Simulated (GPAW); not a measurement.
NbC (Niobocarbide):

```xyz
2
Lattice="0.0000 2.2346 2.2346 2.2346 0.0000 2.2346 2.2346 2.2346 0.0000" Properties=species:S:1:pos:R:3 pbc="T T T"
Nb    0.0000    0.0000    0.0000
C     2.2346    2.2346    2.2346
```

```yaml
Program: GPAW 26.7.0
Task: relaxation of cell and atoms
Functional: RPBE
Dispersion: D4
Potentials_or_basis: the program's PAW data sets (release 1.2.1) made for this functional
Cutoff: 800 eV
Basis: pw
k_mesh: 10 × 10 × 10
Occupations: fermi-dirac, width 0.05 eV
Spin: no spin polarisation
```

At the start: pressure -5.0 GPa; volume 11.16 Å³/atom.

Task: How do energy, volume and symmetry change on relaxing?

Result: Over 3 steps the energy falls by 2.7 meV/atom and the volume is 10.97 Å³/atom (-1.7 %); space group Fm-3m (No. 225, to 0.05 Å).

Step by step:
```
step  energy change (eV)  largest force (eV/Å)  pressure (GPa)  volume (Å³)
   1              0.0000                0.0000           -5.00        22.32
   2             -0.0038                0.0000           -2.80        22.15
   3             -0.0054                0.0000            0.05        21.94
```

Final structure:
```xyz
2
Lattice="0.0000 2.2221 2.2221 2.2221 0.0000 2.2221 2.2221 2.2221 0.0000" Properties=species:S:1:pos:R:3 pbc="T T T"
Nb    0.0000    0.0000    0.0000
C     2.2221    2.2221    2.2221
```

Caveat: the real-space grid changes only in steps as the cell moves; pairwise dispersion overbinds metals, which lowers pressure and volume.

Run time: the RPBE+D4 cell relaxation behind this (2 atoms in its input) took 2.9 min on one thread of Intel Xeon Platinum 8259CL (Skylake/Cascade Lake). The host was shared with other jobs, which can slow a run.
